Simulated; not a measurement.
**Relaxing SrC₂**

Level of theory: DFT PBEsol, scalar-relativistic, plane waves, PAW. Run with 420 eV cutoff, 8×8×4 k-mesh, Gaussian smearing of 0.02 eV, no spin polarisation.

What was changed: biaxial strain in the a-b plane, c and atoms relaxed: -2.0 %.

Command:

```bash
dft run input.yaml --threads 1 --pin off --max-ram 2560MiB --backend cpu --events-out ev --progress --plain --runs-dir out
```

Input:

```yaml
crystal:
  lattice:
    - [3.9690336968, 0.0, 0.0]
    - [0.0, 3.9690336968, 0.0]
    - [0.0, 0.0, 6.8252117835]
  atoms:
    - { symbol: Sr, position: [0.0, 0.0, 0.0] }
    - { symbol: Sr, position: [0.5, 0.5, 0.5] }
    - { symbol: C, position: [0.0, 0.0, 0.4065836858] }
    - { symbol: C, position: [0.5, 0.5, 0.0934163142] }
    - { symbol: C, position: [0.5, 0.5, 0.9065836858] }
    - { symbol: C, position: [0.0, 0.0, 0.5934163142] }
basis:
  ecutwfc: 420
kpoints:
  mp_grid: { grid: [8, 8, 4] }
hamiltonian:
  xc: pbesol
scf:
  occupations: { method: gaussian, width: 0.02 }
output:
  forces: true
  stress: true
  eigenvalues: true
relax:
  adjacent_minimum: "off"
  f_tol: 0.008
  max_steps: 40
  cell: { stress_tol: 0.015, fix: [a, b, gamma] }
```

F is the free energy. Steps run on the plane waves of an earlier cell, but the last one, and at times one on the way, on a freshly chosen basis, so a repeated geometry can differ a little in energy. The held parts of the cell keep their stress, so P needn't end at zero.

Steps:

```tsv
step	F − F(1) (eV)	largest force component (eV/Å)	V (Å³/atom)	P (GPa)
1	0.0000	1.081	17.920	-0.03
2	-0.0142	0.299	17.574	2.37
3	-0.0219	0.010	17.779	1.76
4	-0.0220	0.000	17.767	1.80
5	-0.0211	0.001	17.767	1.79
6	-0.0211	0.000	17.765	1.80
7	-0.0211	0.000	17.765	1.80
```

Relaxed structure:

```yaml
crystal:
  lattice:
    - [3.96903, 0.00000, 0.00000]
    - [0.00000, 3.96903, 0.00000]
    - [0.00000, 0.00000, 6.76607]
  atoms:
    - { symbol: Sr, position: [0.00000, 0.00000, 0.00000] }
    - { symbol: Sr, position: [0.50000, 0.50000, 0.50000] }
    - { symbol: C, position: [0.00000, 0.00000, 0.40693] }
    - { symbol: C, position: [0.50000, 0.50000, 0.09307] }
    - { symbol: C, position: [0.50000, 0.50000, 0.90693] }
    - { symbol: C, position: [0.00000, 0.00000, 0.59307] }
```

The structure is tetragonal, space group I4/mmm (No. 139). The conventional cell has a = 3.969 Å, b = 3.969 Å, c = 6.766 Å, α = 90.00°, β = 90.00°, γ = 90.00°. Sr (site symmetry 4/mmm) has 10 C at 2.75 to 2.88 Å as nearest neighbours. C (site symmetry 4mm) has 1 C at 1.26 Å as nearest neighbours.

The run converged. The run took 41 s on 1 thread of Arm Neoverse V2, on a shared host, peak memory 0.39 GiB.